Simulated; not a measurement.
# CaLa₂S₄ — ¹³⁹La nuclear quadrupole resonance

Cell: a computed structure from the Materials Project (it need not be an observed phase).

```
Ca La S
1.0
    -4.34106    4.34106    4.37095
     4.34106   -4.34106    4.37095
     4.34106    4.34106   -4.37095
Ca La S
2 4 8
Cartesian
  0.0000 0.0000 0.0000
  0.0000 4.3411 2.1855
  -1.1344 2.1705 5.4637
  2.1705 1.1344 3.2782
  5.4755 2.1705 1.0927
  2.1705 3.2067 -1.0927
  4.9653 2.7738 -1.7105
  2.7738 0.6242 0.4750
  2.7738 3.7169 1.7105
  1.5673 3.7169 4.8459
  3.7169 -1.5673 3.8960
  0.6242 5.9083 -0.4750
  1.5673 0.6242 6.0815
  -0.6242 1.5673 2.6604
```

Atom numbers follow the list; atoms alike are taken as one site, whose name carries the number of the first.

Computed with an electronic-structure code: DFT, r2SCAN, plane waves and PAW, scalar-relativistic, 500 eV cutoff, Γ-centred 5×5×5 k-points, Fermi–Dirac smearing 0.02 eV.

¹³⁹La: I = 7/2, Q = 206.0 mb (year-2017 value). Static lattice, zero field.

(1) Predict the zero-field ¹³⁹La lines of each site.

Answers

(1) For I = 7/2 and η = 0 the lines are |C_Q|/14 times 1, 2 and 3; η shifts the lowest up most.

```tsv
site	atoms	V_zz (10²¹ V/m²)	C_Q (MHz)	η	line frequencies (MHz)
La	3, 4, 5, 6	7.80	38.8	0.12	2.92, 5.50, 8.31
```

Without spin–orbit coupling (the program notes it for La) the gradients can shift by some per cent, and by up to a factor of two, as the program warns.

Hardware: 1 thread of Arm Neoverse N1 (aarch64; 8 cores open to the job, memory cap 2.5 GiB, no GPU), a shared host with a load of 0.3 a core. Wall time 4.3 min, CPU time 4.3 min, peak memory 1.5 GiB.
